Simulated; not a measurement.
ZnO: one atom moved along a line

Method: DFT r2SCAN, scalar-relativistic, plane waves, PAW. The runs took a 500 eV cutoff, a Γ-centred 12×12×6 mesh and Gaussian smearing (0.05 eV). No spin polarisation. Energies are free energies at this smearing, counted from the undisturbed cell; pressure is positive in compression.

The undisturbed cell (as given, not relaxed at this level; it stands at -1.1 GPa):

```xyz
4
Lattice="3.2494 0.0000 0.0000 -1.6247 2.8141 0.0000 0.0000 0.0000 5.2038" Properties=species:S:1:pos:R:3 pbc="T T T"
Zn    0.0000    1.8760    0.0000
Zn    1.6247    0.9380    2.6019
O     0.0000    1.8760    1.9884
O     1.6247    0.9380    4.5903
```

Atom 1 (Zn) is moved by x along the Cartesian unit vector (-0.506, -0.292, -0.811); the cell and all other atoms stay fixed.

| x (Å) | ΔE (meV/cell) | force along x on the moved atoms (eV/Å) | pressure (GPa) | gap on the mesh (eV) |
| --- | --- | --- | --- | --- |
| -0.2000 | 205.9 | 2.18 | 0.7 | 1.16 |
| -0.1333 | 87.9 | 1.37 | -0.3 | 1.20 |
| -0.0667 | 20.7 | 0.65 | -0.9 | 1.22 |
| 0.0000 | 0.0 | -0.03 | -1.1 | 1.23 |
| 0.0333 | 6.4 | -0.36 | -1.0 | 1.23 |
| 0.0667 | ? | ? | -0.9 | 1.22 |
| 0.1000 | ? | ? | -0.6 | 1.21 |
| 0.1333 | ? | ? | -0.3 | 1.20 |
| 0.1667 | 145.7 | -1.76 | 0.2 | 1.18 |
| 0.2000 | 210.9 | -2.15 | 0.7 | 1.17 |

Problem. Give the withheld values.

Solution. ΔE (meV/cell) at x (Å) = 0.0667: 24.0; force along x on the moved atoms (eV/Å) at x (Å) = 0.0667: -0.69; ΔE (meV/cell) at x (Å) = 0.1000: 52.8; force along x on the moved atoms (eV/Å) at x (Å) = 0.1000: -1.04; ΔE (meV/cell) at x (Å) = 0.1333: 93.1; force along x on the moved atoms (eV/Å) at x (Å) = 0.1333: -1.39.

Timing: 10 of the runs behind this (r2SCAN single point; inputs of 4 atoms) took 11 to 15 s of wall time each (median 13 s), on 2 threads of Arm Neoverse V1 or Intel Xeon 6975P-C (Granite Rapids). Launch command: `dft run input.yaml --threads 2 --pin off --max-ram 5120MiB --backend cpu --events-out ev --progress --plain --runs-dir out`. The hosts were shared with other jobs. The program was a development build.
